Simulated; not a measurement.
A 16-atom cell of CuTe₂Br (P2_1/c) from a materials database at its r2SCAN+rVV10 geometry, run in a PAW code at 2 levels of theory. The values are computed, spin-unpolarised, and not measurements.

The HSE06 input:
```yaml
crystal:
  lattice:
    - [8.3526126501, 0.0, -0.0396424936]
    - [0.0, 5.0175762421, 0.0]
    - [-5.4855338721, 0.0, 11.0160288687]
  atoms:
    - { symbol: Cu, position: [0.8182472328, 0.1488101518, 0.2498825963] }
    - { symbol: Cu, position: [0.1817527672, 0.6488101518, 0.2501174037] }
    - { symbol: Cu, position: [0.1817527672, 0.8511898482, 0.7501174037] }
    - { symbol: Cu, position: [0.8182472328, 0.3511898482, 0.7498825963] }
    - { symbol: Te, position: [0.7274575193, 0.005229005, 0.8605468992] }
    - { symbol: Te, position: [0.5815391412, 0.7988309659, 0.1426699995] }
    - { symbol: Te, position: [0.5815391412, 0.7011690341, 0.6426699995] }
    - { symbol: Te, position: [0.4184608588, 0.2011690341, 0.8573300005] }
    - { symbol: Te, position: [0.2725424807, 0.505229005, 0.6394531008] }
    - { symbol: Te, position: [0.2725424807, 0.994770995, 0.1394531008] }
    - { symbol: Te, position: [0.7274575193, 0.494770995, 0.3605468992] }
    - { symbol: Te, position: [0.4184608588, 0.2988309659, 0.3573300005] }
    - { symbol: Br, position: [0.9094902032, 0.0992049339, 0.6158878382] }
    - { symbol: Br, position: [0.9094902032, 0.4007950661, 0.1158878382] }
    - { symbol: Br, position: [0.0905097968, 0.9007950661, 0.3841121618] }
    - { symbol: Br, position: [0.0905097968, 0.5992049339, 0.8841121618] }
kpoints:
  mp_grid: { grid: [2, 4, 2] }
  band_path:
    path:
      - [0.0, 0.0, 0.0]
      - [0.0, 0.5, 0.0]
      - [0.0, 0.5, 0.5]
      - [0.0, 0.0, 0.5]
      - [-0.5, 0.0, 0.5]
      - [-0.5, 0.5, 0.5]
      - [-0.5, 0.5, 0.0]
      - [-0.5, 0.0, 0.0]
      - [-0.09375, 0.375, -0.072917]
      - [-0.45, 0.0, 0.45]
    npoints: 1
hamiltonian:
  xc: hse06
scf:
  occupations: { method: fixed }
  n_extra_bands: 8
output:
  forces: true
  stress: true
  eigenvalues: true
```

Main results, then, where recorded, the levels near the gap in eV from the Fermi energy (columns number the bands from 0), one row a point of the path (Γ, Z, D, B, A, E, C₂, Y₂, (-0.094, 3/8, -0.073), Γ–A (0.90)):
```
Crystal: 16 atoms, lattice volume = 460.589 Å³
Symmetry: 4 space group operations
Space group: P21/c (ITA 14)
```
```
Basis set: ecut = 420 eV, 9017 PW (Γ)
Bands: 124, of which v1, the nominal top of the filled ones, is band 116 counted from 1 (115 counted from 0)
k-points: 12 of 16
Exchange kernel: α = 0.2500, screened, ω = 0.2079 Å⁻¹, Wigner–Seitz truncation, v(0) = 1043.3818 eV·Å³, q-mesh 2×4×2
hybrid outer 1: dexx = +1.354e-1 eV, tail = 8.93e-4 eV
hybrid outer 2: dexx = +7.350e-6 eV, tail = 3.41e-7 eV, Δε = 3.16e-3 eV, ΔF = 6.16e-3 eV/Å
hybrid outer 3: dexx = +1.149e-8 eV, tail = 6.85e-9 eV, Δε = 2.47e-4 eV, ΔF = 5.16e-4 eV/Å
Free energy (F): -93515.807256 eV
Fermi energy:    6.588342 eV
--- Forces (eV/Å), atoms counted from 1 ---
  atom   1  Cu      0.09926      0.00102    -0.00955
  atom   2  Cu    -0.09926      0.00102      0.00955
  atom   3  Cu    -0.09926    -0.00102      0.00955
  atom   4  Cu      0.09926    -0.00102    -0.00955
  atom   5  Te    -0.31646    -0.18285    -0.16342
  atom   6  Te    -0.31304    -0.21477      0.20312
  atom   7  Te    -0.31304      0.21477      0.20312
  atom   8  Te      0.31304      0.21477    -0.20312
  atom   9  Te      0.31646    -0.18285      0.16342
  atom  10  Te      0.31646      0.18285      0.16342
  atom  11  Te    -0.31646      0.18285    -0.16342
  atom  12  Te      0.31304    -0.21477    -0.20312
  atom  13  Br    -0.03168      0.04702    -0.13228
  atom  14  Br    -0.03168    -0.04702    -0.13228
  atom  15  Br      0.03168    -0.04702      0.13228
  atom  16  Br      0.03168      0.04702      0.13228
--- Stress (GPa, compression-positive) ---
        0.658048       0.000000      -0.005721
        0.000000       1.381609       0.000000
       -0.005721       0.000000       0.676619
  P = ⅓ Tr σ = 0.9054 GPa (9.054 kbar)
```
```tsv
band_113	band_114	band_115	band_116	band_117	band_118
-0.700	-0.617	-0.363	1.316	1.947	2.665
-0.366	0.000	0.000	1.933	1.933	2.371
-0.433	-0.255	-0.255	2.007	2.007	2.434
-0.736	-0.412	-0.412	1.869	1.869	2.733
-0.557	-0.201	-0.201	1.414	1.414	2.011
-0.274	-0.130	-0.130	2.224	2.224	2.986
-0.394	-0.140	-0.140	1.806	1.806	3.011
-0.502	-0.261	-0.129	1.637	1.927	2.134
-0.297	-0.165	0.026	1.727	2.129	2.338
-0.547	-0.247	-0.176	1.413	1.433	2.003
```

The HSE06 gap is indirect, 1.29 eV (k = (-0.094, 3/8, -0.073) to Γ), below the direct gap of 1.59 eV at Γ–A (0.90 of the way from Γ).

PBE0. Against the first input these blocks differ (the band path and keys that only write files left aside):
```yaml
hamiltonian:
  xc: pbe0
```

```
Basis set: ecut = 420 eV, 9017 PW (Γ)
Bands: 124, of which v1, the nominal top of the filled ones, is band 116 counted from 1 (115 counted from 0)
k-points: 12 of 16
Exchange kernel: α = 0.2500, full range, Wigner–Seitz truncation, v(0) = 12912.0372 eV·Å³, q-mesh 2×4×2
hybrid outer 1: dexx = +2.182e-1 eV, tail = 1.09e-3 eV
hybrid outer 2: dexx = +2.304e-5 eV, tail = 5.64e-7 eV, Δε = 3.15e-3 eV, ΔF = 5.93e-3 eV/Å
hybrid outer 3: dexx = +2.702e-8 eV, tail = 2.16e-9 eV, Δε = 2.29e-4 eV, ΔF = 8.01e-4 eV/Å
Free energy (F): -93509.080305 eV
Fermi energy:    6.232283 eV
--- Forces (eV/Å), atoms counted from 1 ---
  atom   1  Cu      0.10239      0.00068    -0.01037
  atom   2  Cu    -0.10239      0.00068      0.01037
  atom   3  Cu    -0.10239    -0.00068      0.01037
  atom   4  Cu      0.10239    -0.00068    -0.01037
  atom   5  Te    -0.32616    -0.20075    -0.18968
  atom   6  Te    -0.32552    -0.23529      0.23604
  atom   7  Te    -0.32552      0.23529      0.23604
  atom   8  Te      0.32552      0.23529    -0.23604
  atom   9  Te      0.32616    -0.20075      0.18968
  atom  10  Te      0.32616      0.20075      0.18968
  atom  11  Te    -0.32616      0.20075    -0.18968
  atom  12  Te      0.32552    -0.23529    -0.23604
  atom  13  Br    -0.03225      0.04402    -0.13094
  atom  14  Br    -0.03225    -0.04402    -0.13094
  atom  15  Br      0.03225    -0.04402      0.13094
  atom  16  Br      0.03225      0.04402      0.13094
--- Stress (GPa, compression-positive) ---
        0.572464       0.000000      -0.015518
        0.000000       1.312999       0.000000
       -0.015518       0.000000       0.568390
  P = ⅓ Tr σ = 0.8180 GPa (8.180 kbar)
```
```tsv
band_113	band_114	band_115	band_116	band_117	band_118
-0.716	-0.626	-0.370	1.980	2.622	3.373
-0.373	0.000	0.000	2.613	2.613	3.062
-0.441	-0.263	-0.263	2.690	2.690	3.122
-0.751	-0.418	-0.418	2.550	2.550	3.442
-0.564	-0.204	-0.204	2.081	2.081	2.699
-0.276	-0.131	-0.131	2.908	2.908	3.699
-0.402	-0.140	-0.140	2.481	2.481	3.718
-0.515	-0.266	-0.130	2.310	2.612	2.827
-0.303	-0.168	0.028	2.401	2.812	3.023
-0.555	-0.252	-0.177	2.080	2.099	2.691
```

With PBE0 the valence top lies at k = (-0.094, 3/8, -0.073) and the conduction bottom at Γ, 1.95 eV higher; the smallest vertical gap, at Γ–A (0.90 of the way from Γ), is 2.26 eV. With the atoms held, the mean pressure is +0.8 GPa (compression positive). (The program warns that its thresholds are loose for a hybrid's stress.)

Totals of different functionals can't be compared.

No spin-orbit coupling is included; it can move band edges with weight on the heavy atoms by tenths of an eV.

The meshes of the hybrids are coarse, so their gaps aren't converged to the digits shown.

Cost: 5 timed runs behind this (inputs of 16 atoms) needed 27 s to 3.8 min of wall time each (median 2.1 min), on one NVIDIA H100 GPU, with 2 threads of AMD EPYC 7R13 (Zen 3). Of these: PBE band structure, 27 s; r2SCAN+rVV10 relaxation, 2.1 min; HSE06 single point, 2.7 min; PBE0 single point, 3.8 min. This isn't a like-for-like benchmark. The hosts were shared, so the times are rough. The program was a development build.
